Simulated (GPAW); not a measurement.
# CoO (I4/mmm) in GPAW: a series of runs

The runs below take CoO through relaxation of cell and atoms, with PBEsol+D4, PBE.

All numbers are computed with GPAW 26.7.0; they aren't measurements. Logs are shortened: lines on timing, memory, paths and dates and some standing lists are left out, and cuts for length are marked. The log counts tension as positive stress, the text compression.

## (1) Starting point

Symmetry: I4/mmm, No. 139, tetragonal system. Conventional cell: a = 3.016 Å, b = 3.016 Å, c = 4.215 Å, α = 90.00°, β = 90.00°, γ = 90.00°. Co (site symmetry 4/mmm) has 6 O at 2.11 to 2.13 Å as nearest neighbours. O (site symmetry 4/mmm) is surrounded by 6 Co at 2.11 to 2.13 Å.

## (2) Relaxation of cell and atoms, PBEsol+D4, collinear spin, ferromagnetic start

Input file run.py:

```python
from ase import Atoms
from ase.calculators.mixing import SumCalculator
from ase.filters import FrechetCellFilter
from ase.io import write
from ase.optimize import BFGS
from dftd4.ase import DFTD4
from gpaw import GPAW, PW, setup_paths

setup_paths.insert(0, '.')

atoms = Atoms(['Co', 'O'],
              cell=[[-1.50800044, 1.50800044, 2.10725036],
                    [1.50800044, -1.50800044, 2.10725036],
                    [1.50800044, 1.50800044, -2.10725036]],
              scaled_positions=[[0.0, 0.0, 0.0],
                                [0.5, 0.5, 0.0]],
              pbc=True)
atoms.set_initial_magnetic_moments([2.0, 0.0])

calc = GPAW(mode=PW(800),
            xc='PBEsol',
            kpts={'size': (9, 9, 9), 'gamma': True},
            occupations={'name': 'fermi-dirac', 'width': 0.05},
            nbands=17,
            convergence={'density': 1e-05, 'forces': 0.0001},
            maxiter=150,
            txt='gpaw.txt')
atoms.calc = SumCalculator([calc, DFTD4(method='pbesol')])
opt = BFGS(FrechetCellFilter(atoms), trajectory='relax.traj', logfile='-')
done = opt.run(fmax=0.02, steps=60)
calc.write('gs.gpw')
write('result.traj', atoms)
print('Converged:', done)
print('Cell:', atoms.cell.cellpar().round(4))
print('Volume:', round(atoms.get_volume(), 4))
print(atoms.get_scaled_positions().round(5))
```

Potentials or basis: PAW data sets generated in the run's folder for this functional, pw.

Started as:

```sh
> gpaw-setup -f PBEsol Co O
> OMP_NUM_THREADS=1 python run.py
```

gpaw.txt:

```text
__  _  _
 | _ |_)|_||  |
 |__||  | ||/\| - 26.7.0

Input parameters:
  mode=PW(ecut=800.0),
  convergence={'density': 1e-05, 'forces': 0.0001},
  kpts=MonkhorstPack(size=(9, 9, 9), gamma=True),
  maxiter=150,
  nbands=17,
  occupations=Occupations(name='fermi-dirac', width=0.05),
  xc=XC(name='PBEsol')

Diagonalizing LCAO Hamiltonian
Converting LCAO to pw mode

       O

       Co

Atoms  # Å, Bohr magnetons
|   | symbol |        x |        y |        z |    initial magnetic moments |
|---|--------|----------|----------|----------|-----------------------------|
| 0 |     Co | 0.000000 | 0.000000 | 0.000000 | ( 0.0000,  0.0000,  2.0000) |
| 1 |      O | 0.000000 | 0.000000 | 2.107250 | ( 0.0000,  0.0000,  0.0000) |

Unit cell  # Å
| periodic |         x |         y |         z |  lengths |     angles |
|----------|-----------|-----------|-----------|----------|------------|
|      yes | -1.508000 |  1.508000 |  2.107250 | 2.998105 | 119.604700 |
|      yes |  1.508000 | -1.508000 |  2.107250 | 2.998105 | 119.604700 |
|      yes |  1.508000 |  1.508000 | -2.107250 | 2.998105 |  90.686055 |

Number of symmetries: 16
Symmetry operations  # r_c * U_cc + t_c -> r_c
|    | kind |            matrix            |
|----|------|------------------------------|
|  0 |  σ   |  1, 1, 1,  0, 0,-1,  0,-1, 0 |
|  1 |  C4  |  1, 1, 1,  0, 0,-1, -1, 0, 0 |
|  2 |  E   |  1, 0, 0,  0, 1, 0,  0, 0, 1 |
|  3 |  σ   |  1, 0, 0,  0, 1, 0, -1,-1,-1 |
|  4 |  σ   |  0, 1, 0,  1, 0, 0,  0, 0, 1 |
|  5 |  C2  |  0, 1, 0,  1, 0, 0, -1,-1,-1 |
|  6 |  C2  |  0, 0, 1, -1,-1,-1,  1, 0, 0 |
|  7 |  S4  |  0, 0, 1, -1,-1,-1,  0, 1, 0 |
|  8 |  C4  |  0, 0,-1,  1, 1, 1,  0,-1, 0 |
|  9 |  σ   |  0, 0,-1,  1, 1, 1, -1, 0, 0 |
| 10 |  σ   |  0,-1, 0, -1, 0, 0,  1, 1, 1 |
| 11 |  C2  |  0,-1, 0, -1, 0, 0,  0, 0,-1 |
| 12 |  C2  | -1, 0, 0,  0,-1, 0,  1, 1, 1 |
| 13 |  i   | -1, 0, 0,  0,-1, 0,  0, 0,-1 |
| 14 |  S4  | -1,-1,-1,  0, 0, 1,  1, 0, 0 |
| 15 |  C2  | -1,-1,-1,  0, 0, 1,  0, 1, 0 |

BZ-sampling:
  Number of BZ points: 729
  Number of IBZ points: 75

  Monkhorst-Pack size: [9, 9, 9]
  Monkhorst-Pack shift: [0, 0, 0]

K-points  # in reciprocal-cell coordinates
|     |                                coordinates |     weight |
|-----|--------------------------------------------|------------|
|   0 | (  0.00000000,   0.00000000,   0.00000000) | 0.00137174 |
|   1 | (  0.11111111,  -0.11111111,   0.00000000) | 0.00548697 |
|   2 | (  0.11111111,  -0.11111111,   0.11111111) | 0.00548697 |
|   3 | (  0.11111111,   0.00000000,   0.00000000) | 0.01097394 |
|   4 | (  0.11111111,   0.11111111,  -0.11111111) | 0.00274348 |
|   5 | (  0.22222222,  -0.22222222,   0.00000000) | 0.00548697 |
|   6 | (  0.22222222,  -0.22222222,   0.11111111) | 0.01097394 |
|   7 | (  0.22222222,  -0.22222222,   0.22222222) | 0.00548697 |
|   8 | (  0.22222222,  -0.11111111,   0.00000000) | 0.02194787 |
|   9 | (  0.22222222,  -0.11111111,   0.11111111) | 0.01097394 |
| ... |                                            |            |
[... 164 lines left out ...]
|          5 |         5.507 |     1.000 |         7.654 |     1.000 |
[... 9 lines left out ...]
|         15 |        29.888 |     0.000 |        30.868 |     0.000 |
|         16 |        30.335 |     0.000 |        31.323 |     0.000 |

No gap
No difference between direct/indirect transitions

Stress tensor  # eV/Ang^3
|        x |         y |         z |
|----------|-----------|-----------|
| 0.053659 |  0.000000 |  0.000000 |
| 0.000000 |  0.053659 | -0.000000 |
| 0.000000 | -0.000000 |  0.051598 |

Forces  # eV/Ang
|       x |       y |        z |
|---------|---------|----------|
| 0.00000 | 0.00000 | -0.00000 |  # Co   0
| 0.00000 | 0.00000 |  0.00000 |  # O    1

Diagonalizing LCAO Hamiltonian
Converting LCAO to pw mode

       O

       Co

Atoms  # Å, Bohr magnetons
|   | symbol |         x |         y |         z |    initial magnetic moments |
|---|--------|-----------|-----------|-----------|-----------------------------|
| 0 |     Co | -0.000000 | -0.000000 | -0.000000 | ( 0.0000,  0.0000,  2.5106) |
| 1 |      O | -0.000002 | -0.000002 |  2.098119 | ( 0.0000,  0.0000,  0.2413) |
[... 150 lines left out ...]
SCF iterations
|iter     | |      energy | eigst |  dens |force |  magmom |
|---------|-|-------------|-------|-------|------|---------|
|iter:   1| |  -15.795650 | +0.02 |       |      |  +2.7542|
|iter:   2| |  -15.626858 | -2.08 | -0.89 |      |  +2.7663|
|iter:   3| |  -15.326101 | -1.99 | -0.93 |      |  +2.8578|
|iter:   4| |  -15.359164 | -3.23 | -1.45 |      |  +2.8272|
|iter:   5| |  -15.373861 | -3.22 | -1.67 |      |  +2.8336|
|iter:   6| |  -15.379812 | -3.77 | -1.98 |      |  +2.8259|
|iter:   7| |  -15.380514c| -4.35 | -2.38 |      |  +2.8490|
|iter:   8| |  -15.380622c| -4.72 | -2.69 |      |  +2.8756|
|iter:   9| |  -15.380666c| -6.22 | -3.22 |      |  +2.8795|
|iter:  10| |  -15.380672c| -7.34 | -3.89 |      |  +2.8805|
|iter:  11| |  -15.380673c| -7.75c| -4.34 |      |  +2.8805|
|iter:  12| |  -15.380674c| -8.16c| -4.88 |      |  +2.8806|
|iter:  13| |  -15.380674c| -8.98c| -5.59c|      |  +2.8806|
|iter:  14| |  -15.380674c|-10.03c| -6.16c|-23.27c|  +2.8806|

Converged in 14 steps
Energy contributions relative to reference atoms: (reference = -39902.827428)

Energy contributions:
  Kinetic:          25.473616
  Coulomb:         -22.348853
  Zero:              0.111345
  External:          0.000000
  Xc:              -18.600574
  Entropy:          -0.032418
  Spinorbit:         0.000000
  ----------------------------
  Free energy:     -15.396883
  Extrapolated:    -15.380674
[... 20 lines left out ...]
|          5 |         5.715 |     1.000 |         7.822 |     1.000 |
[... 9 lines left out ...]
|         15 |        30.328 |     0.000 |        31.302 |     0.000 |
|         16 |        30.777 |     0.000 |        31.757 |     0.000 |

No gap
No difference between direct/indirect transitions

Stress tensor  # eV/Ang^3
|         x |         y |        z |
|-----------|-----------|----------|
|  0.041001 | -0.000002 | 0.000001 |
| -0.000002 |  0.041001 | 0.000001 |
|  0.000001 |  0.000001 | 0.038688 |

Forces  # eV/Ang
|        x |       y |       z |
|----------|---------|---------|
|  0.00000 | 0.00000 | 0.00000 |  # Co   0
| -0.00000 | 0.00000 | 0.00000 |  # O    1

Interpolating wave functions to new cell

       O

       Co

Atoms  # Å, Bohr magnetons
|   | symbol |         x |         y |         z |    initial magnetic moments |
|---|--------|-----------|-----------|-----------|-----------------------------|
| 0 |     Co | -0.000000 | -0.000000 | -0.000000 | ( 0.0000,  0.0000,  2.4818) |
| 1 |      O | -0.000011 | -0.000011 |  2.062928 | ( 0.0000,  0.0000,  0.2345) |
[... 216 lines left out ...]
Stress tensor  # eV/Ang^3
|         x |         y |         z |
|-----------|-----------|-----------|
| -0.016465 | -0.000004 |  0.000004 |
| -0.000004 | -0.016465 |  0.000004 |
|  0.000004 |  0.000004 | -0.024953 |

Forces  # eV/Ang
|        x |       y |       z |
|----------|---------|---------|
| -0.00000 | 0.00000 | 0.00000 |  # Co   0
|  0.00000 | 0.00000 | 0.00000 |  # O    1

Interpolating wave functions to new cell

       O

       Co

Atoms  # Å, Bohr magnetons
|   | symbol |         x |         y |         z |    initial magnetic moments |
|---|--------|-----------|-----------|-----------|-----------------------------|
| 0 |     Co | -0.000000 | -0.000000 | -0.000000 | ( 0.0000,  0.0000,  2.3761) |
| 1 |      O | -0.000012 | -0.000012 |  2.066961 | ( 0.0000,  0.0000,  0.2147) |
[... 214 lines left out ...]
Stress tensor  # eV/Ang^3
|         x |         y |         z |
|-----------|-----------|-----------|
| -0.010047 | -0.000004 |  0.000004 |
| -0.000004 | -0.010047 |  0.000004 |
|  0.000004 |  0.000004 | -0.017547 |

Forces  # eV/Ang
|       x |        y |        z |
|---------|----------|----------|
| 0.00000 | -0.00000 |  0.00000 |  # Co   0
| 0.00000 | -0.00000 | -0.00000 |  # O    1

Interpolating wave functions to new cell

       O

       Co

Atoms  # Å, Bohr magnetons
|   | symbol |         x |         y |         z |    initial magnetic moments |
|---|--------|-----------|-----------|-----------|-----------------------------|
| 0 |     Co | -0.000000 | -0.000000 | -0.000000 | ( 0.0000,  0.0000,  2.3829) |
| 1 |      O | -0.000014 | -0.000014 |  2.067500 | ( 0.0000,  0.0000,  0.2153) |
[... 213 lines left out ...]
Stress tensor  # eV/Ang^3
|         x |         y |         z |
|-----------|-----------|-----------|
| -0.010405 | -0.000004 |  0.000004 |
| -0.000004 | -0.010405 |  0.000004 |
|  0.000004 |  0.000004 | -0.017585 |

Forces  # eV/Ang
|       x |        y |        z |
|---------|----------|----------|
| 0.00000 | -0.00000 |  0.00000 |  # Co   0
| 0.00000 |  0.00000 | -0.00000 |  # O    1

Interpolating wave functions to new cell

       O

       Co

Atoms  # Å, Bohr magnetons
|   | symbol |         x |         y |        z |    initial magnetic moments |
|---|--------|-----------|-----------|----------|-----------------------------|
| 0 |     Co | -0.000000 | -0.000000 | 0.000000 | ( 0.0000,  0.0000,  2.3825) |
| 1 |      O | -0.000058 | -0.000058 | 2.079980 | ( 0.0000,  0.0000,  0.2152) |

Unit cell  # Å
| periodic |         x |         y |         z |  lengths |     angles |
|----------|-----------|-----------|-----------|----------|------------|
|      yes | -1.471419 |  1.471304 |  2.079980 | 2.942129 | 119.988255 |
|      yes |  1.471304 | -1.471419 |  2.079980 | 2.942129 | 119.988255 |
|      yes |  1.471393 |  1.471393 | -2.080063 | 2.942219 |  90.023098 |

Number of symmetries: 4
Symmetry operations  # r_c * U_cc + t_c -> r_c
|   | kind |            matrix            |
|---|------|------------------------------|
| 0 |  E   |  1, 0, 0,  0, 1, 0,  0, 0, 1 |
| 1 |  σ   |  0, 1, 0,  1, 0, 0,  0, 0, 1 |
| 2 |  C2  |  0,-1, 0, -1, 0, 0,  0, 0,-1 |
| 3 |  i   | -1, 0, 0,  0,-1, 0,  0, 0,-1 |
[... 199 lines left out ...]
Stress tensor  # eV/Ang^3
|         x |         y |         z |
|-----------|-----------|-----------|
| -0.014370 | -0.000008 |  0.000017 |
| -0.000008 | -0.014370 |  0.000017 |
|  0.000017 |  0.000017 | -0.014605 |

Forces  # eV/Ang
|        x |        y |       z |
|----------|----------|---------|
| -0.00000 |  0.00000 | 0.00000 |  # Co   0
|  0.00000 | -0.00000 | 0.00000 |  # O    1

# Writing to gs.gpw (mode='')
```

It took 8.7 min on 1 thread of Arm Neoverse V2, shared host; peak memory 0.43 GiB.

What came out:

```yaml
Free_energy: -15.7396 eV
Relaxed_volume: 9.01 Å³/atom
Relaxed_cell: a = 2.942 Å, b = 2.942 Å, c = 2.942 Å, α = 119.99°, β = 119.99°, γ = 90.02°
Space_group_after_relaxing_to_0.05_Å: Fm-3m (No. 225)
Energy_gained_by_relaxing: 19.1 meV/atom
Ionic_steps: 6
Pressure_after_relaxing: 0.2 GPa
Band_gap_on_the_k_mesh: none (metal or under the smearing width)
Net_moment: 2.74 μB per cell
Site_moments: Co +2.38; O +0.21 μB
Dispersion_energy_per_atom: -0.166 eV
```

The path:
| step | energy change (eV) | largest force (eV/Å) | pressure (GPa) | volume (Å³) |
| --- | --- | --- | --- | --- |
| 1 | 0.0000 | 0.0000 | -10.37 | 19.17 |
| 2 | -0.0142 | 0.0000 | -8.37 | 18.92 |
| 3 | -0.0374 | 0.0000 | 0.96 | 17.95 |
| 4 | -0.0378 | 0.0000 | -0.10 | 18.04 |
| 5 | -0.0379 | 0.0000 | -0.06 | 18.04 |
| 6 | -0.0383 | 0.0000 | 0.19 | 18.01 |

Final structure:
```
CELL_PARAMETERS angstrom
-1.47142 1.47130 2.07998
1.47130 -1.47142 2.07998
1.47139 1.47139 -2.08006
ATOMIC_POSITIONS crystal
Co 0.00000 0.00000 0.00000
O 0.50000 0.50000 0.00000
```

Caveat: each step starts from the last one's moments, so a moment once lost doesn't come back; the real-space grid changes only in steps as the cell moves; a cell with one magnetic atom can't hold antiferromagnetic order, which such compounds often take; semilocal functionals often make such compounds metallic where correlation or magnetic order opens a gap, which also shifts bond lengths; pairwise dispersion overbinds metals, which lowers pressure and volume. With open d or f shells a metallic result of PBEsol can be an artefact of self-interaction; +U or a hybrid may open a gap.

## (3) Relaxation of cell and atoms, PBE, collinear spin, ferromagnetic start, target pressure 20 GPa, at which the enthalpy is minimised

Input file run.py:

```python
from ase.filters import FrechetCellFilter
from ase.io import read, write
from ase.optimize import BFGS
from ase.units import GPa
from gpaw import GPAW, PW

atoms = read('CoO.xyz')
atoms.set_initial_magnetic_moments([2.0, 0.0])

calc = GPAW(mode=PW(800),
            xc='PBE',
            kpts={'size': (9, 9, 9), 'gamma': True},
            occupations={'name': 'fermi-dirac', 'width': 0.05},
            nbands=17,
            convergence={'density': 1e-05, 'forces': 0.0001},
            maxiter=150,
            txt='gpaw.txt')
atoms.calc = calc
opt = BFGS(FrechetCellFilter(atoms, scalar_pressure=20 * GPa), trajectory='relax.traj', logfile='-')
done = opt.run(fmax=0.02, steps=60)
calc.write('gs.gpw')
write('result.traj', atoms)
print('Converged:', done)
print('Cell:', atoms.cell.cellpar().round(4))
print('Volume:', round(atoms.get_volume(), 4))
print(atoms.get_scaled_positions().round(5))
```

Input file CoO.xyz:

```xyz
2
Lattice="-1.5080004400 1.5080004400 2.1072503600 1.5080004400 -1.5080004400 2.1072503600 1.5080004400 1.5080004400 -2.1072503600" Properties=species:S:1:pos:R:3 pbc="T T T"
Co     0.0000000000      0.0000000000      0.0000000000
O      0.0000000000      0.0000000000      2.1072503600
```

Potentials or basis: GPAW PAW data sets (gpaw-data 1.2.1), pw.

Started as:

```sh
> OMP_NUM_THREADS=1 python run.py
```

Wall time 4.1 min (1 thread of Arm Neoverse V2, shared host); peak memory 0.33 GiB.

It converged, with:

| Property | Result |
| --- | --- |
| Free energy | -14.3816 eV |
| Relaxed volume | 8.73 Å³/atom |
| Relaxed cell | a = 2.912 Å, b = 2.912 Å, c = 2.912 Å, α = 119.97°, β = 119.97°, γ = 90.05° |
| Space group after relaxing (to 0.05 Å) | Fm-3m (No. 225) |
| Energy change on relaxing (the enthalpy is what falls) | +49.9 meV/atom |
| Ionic steps | 7 |
| Pressure after relaxing | 19.7 GPa |
| Band gap on the k mesh | none (metal or under the smearing width) |
| Net moment | 2.65 μB per cell |
| Site moments | Co +2.32; O +0.20 μB |

Stress tensor (GPa, compression positive):
```
19.66  0.00  0.00
 0.00 19.66  0.00
 0.00  0.00 19.81
```

The path:
| step | energy change (eV) | largest force (eV/Å) | pressure (GPa) | volume (Å³) |
| --- | --- | --- | --- | --- |
| 1 | 0.0000 | 0.0000 | 0.28 | 19.17 |
| 2 | 0.0080 | 0.0000 | 4.66 | 18.69 |
| 3 | 0.1289 | 0.0000 | 21.94 | 17.26 |
| 4 | 0.1086 | 0.0000 | 20.44 | 17.41 |
| 5 | 0.1020 | 0.0000 | 19.84 | 17.45 |
| 6 | 0.1011 | 0.0000 | 19.76 | 17.46 |
| 7 | 0.0999 | 0.0000 | 19.71 | 17.47 |

Final structure:
```cif
data_structure
_symmetry_space_group_name_H-M 'P 1'
_symmetry_Int_Tables_number 1
_cell_length_a 2.9120
_cell_length_b 2.9120
_cell_length_c 2.9120
_cell_angle_alpha 119.974
_cell_angle_beta 119.974
_cell_angle_gamma 90.045
_cell_volume 17.47
loop_
_atom_site_label
_atom_site_type_symbol
_atom_site_fract_x
_atom_site_fract_y
_atom_site_fract_z
_atom_site_occupancy
Co1 Co 0.00000 0.00000 0.00000 1
O1 O 0.50000 0.50000 0.00000 1
```

Levels at points of the mesh, in eV from the Fermi level:
Spin up:
```csv
k point,band 7,band 8,band 9,band 10,band 11,band 12
"(0.00, 0.00, 0.00)",-3.15,-3.15,-3.15,1.43,17.09,18.78
```
Spin down:
```csv
k point,band 4,band 5,band 6,band 7,band 8,band 9
"(0.00, 0.00, 0.00)",-3.23,-1.37,-1.37,-1.36,-0.12,-0.12
```

Caveat: each step starts from the last one's moments, so a moment once lost doesn't come back; the real-space grid changes only in steps as the cell moves; a cell with one magnetic atom can't hold antiferromagnetic order, which such compounds often take; semilocal functionals often make such compounds metallic where correlation or magnetic order opens a gap, which also shifts bond lengths.

[end of part 1 of 2]
